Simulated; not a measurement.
**A film clamped to a substrate in AlGaN2**

Computed with an electronic-structure code, DFT r2SCAN, scalar-relativistic, plane waves, PAW. Settings: plane waves to 500 eV, k-mesh 12×12×6 (Γ-centred), Gaussian smearing 0.05 eV. No spin polarisation. Energies are free energies at this smearing, counted from the undisturbed cell; pressure is positive in compression.

The starting cell (relaxed at this level; it needn't be the usual structure):

```yaml
crystal:
  lattice:
    - [3.14336, 0.00000, 0.00000]
    - [-1.57168, 2.72223, 0.00000]
    - [0.00000, 0.00000, 5.09305]
  atoms:
    - { symbol: Al, position: [0.00000, 0.00000, 0.99931] }
    - { symbol: Ga, position: [0.66667, 0.33333, 0.49730] }
    - { symbol: N, position: [0.66667, 0.33333, 0.11220] }
    - { symbol: N, position: [0.00000, 0.00000, 0.62758] }
```

The cell (4 atoms, V0 = 43.58 Å³) is strained by p along both x and y and by q along z, fractional coordinates fixed. τp = (1/V0) ∂E/∂p = (σxx + σyy)(1 + p)(1 + q) and τq = (1/V0) ∂E/∂q = σzz(1 + p)², with tension positive.

```
     p q  ΔE (meV/atom)  τp (GPa)  τq (GPa)
 0.000   0.000           0.00      0.00     -0.01
-0.050   0.000         109.47    -69.25     -7.34
 0.050   0.000          81.61     44.55      5.92
 0.000  -0.050          46.07     -7.31    -29.02
 0.000   0.050          34.99      5.86     19.25
```

Task: Get the second derivatives of the energy density.

Result: Central differences give A = ∂τp/∂p = 1138 GPa (C11 + C22 + 2 C12), C = ∂τq/∂q = 483 GPa (C33) and the cross term B = ∂τq/∂p = 133 GPa (C13 + C23); ∂τp/∂q = 132 GPa must equal B, and any difference shows higher-order terms. Steps this large leave an error of some per cent of A or C in all of these, which can swamp a small B. The ions are clamped.

Task: A film of this crystal grows with z along the normal on a substrate that imposes p. How does its thickness respond, and what does the misfit cost?

Result: Count p and q from the stress-free cell. A free surface needs τq = 0, so q = −(B/C) p = -0.27 p. The energy density left is (A − B²/C) p²/2 = M p², with the biaxial modulus M = 551 GPa; a misfit of 1 % costs 3.75 meV/atom, against 3.87 meV/atom if the thickness were held.

At p = 0.050 the energies along q are 104.7 (q = -0.050), 81.6 (q = 0.000), 134.5 (q = 0.050) meV/atom.

Task: Does the linear rule hold at this misfit?

Result: A parabola through the lowest point and its neighbours has its minimum at q = -0.010, 80.2 meV/atom. With the stress left in the starting cell, τp0 and τq0, linear elasticity gives q = −(τq0 + Bp)/C = -0.014 and E = V0(τp0 p + τq0 q + Ap²/2 + Bpq + Cq²/2)/N = 93.7 meV/atom. The energies differ by more than a tenth, so the quadratic law fails here: the gap holds the anharmonic part, with some error from the wide steps. Cubic terms also shift the vertex of so wide a parabola.

Forces appear on the atoms along this scan, and letting them relax would lower the energy and soften the response.

The misfit energy lies almost wholly in the in-plane strain, since letting the thickness adjust recovers little of it. Compression costs more than equal extension along either direction, 109.47 against 81.61 meV/atom in the plane, because short-range repulsion steepens as the bonds shorten while their restoring force weakens as they stretch. This is why the quadratic law overestimates the energy of the stretched film.

The thickness response of -0.27 p is markedly weaker than is usual for wurtzite nitrides. The likely cause is the fixed fractional coordinates: the cation and nitrogen sublattices cannot shift against each other along z, so strain that the tetrahedral network would partly take up by cheap bond bending goes into bond stretching instead. Internal relaxation should therefore lower the stiffness along z but strengthen the coupling between plane and normal, making a stretched film thin more, not less. The elastic cost alone doesn't settle whether a film stays coherent, which also depends on its thickness and on the energy of misfit dislocations.

Cost: 13 of the runs behind this (r2SCAN single point; inputs of 4 atoms) took 4.4 to 10 s of wall time each (median 7.9 s), on 2 threads of Arm Neoverse V2 or Intel Xeon 6975P-C (Granite Rapids). Launch command: `dft run input.yaml --threads 2 --pin off --max-ram 5120MiB --backend cpu --events-out ev --progress --plain --runs-dir out`. The hosts were shared, so the times are rough. The program was a development build.
